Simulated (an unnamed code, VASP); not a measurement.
**One calculation of HfS2, two programs**

```xyz
6
Lattice="3.6183 0.0000 0.0000 -1.8092 3.1336 0.0000 0.0000 0.0000 23.3212" Properties=species:S:1:pos:R:3 pbc="T T T"
S     1.8092    1.0445    4.5000
S     0.0000    2.0890    7.4060
S     0.0000    3.1336   10.6097
S    -1.8092    4.1781   13.5158
Hf    0.0000    0.0000    5.9551
Hf   -1.8092    2.0890   12.0606
```

Alike in both runs: task single point; functional PBE; dispersion D3(BJ); k mesh 9 × 9 × 1; occupations gaussian, width 0.05 eV; no spin polarisation; Hubbard terms Hf d U = 5.0 eV.

```csv
,VASP,unnamed code
version,VASP 6.6.1,unnamed code
potentials or method,"VASP PAW PBE potentials, release 64 (S, Hf_pv)","scalar-relativistic, plane waves, PAW"
plane-wave cutoff (eV),520,420
valence electrons in the cell,44,76
```

|  | VASP | unnamed code | unnamed code less VASP |
| --- | --- | --- | --- |
| gap on the k mesh at the Fermi level (eV) | 1.76 | 2.06 | +0.302 |
| rms of the force components (eV/Å) | 0.269 | 0.158 | -0.1110 |

The programs project onto different local orbitals, so the same U acts differently. The two sets of potentials don't hold the same shells in valence.

Caveats: spin-orbit coupling is left out, which moves the levels of the heavy elements.

How long it took:

- unnamed code: 68 s of wall time on 1 thread of an Arm Neoverse V1, started by `dft run input.yaml --threads 1 --pin off --max-ram 3072MiB --backend cpu --events-out ev --progress --plain --runs-dir out`.

Each run was timed once on a shared host, so it is rough. A run may also have computed things that aren't shown. The unnamed code was a development build.
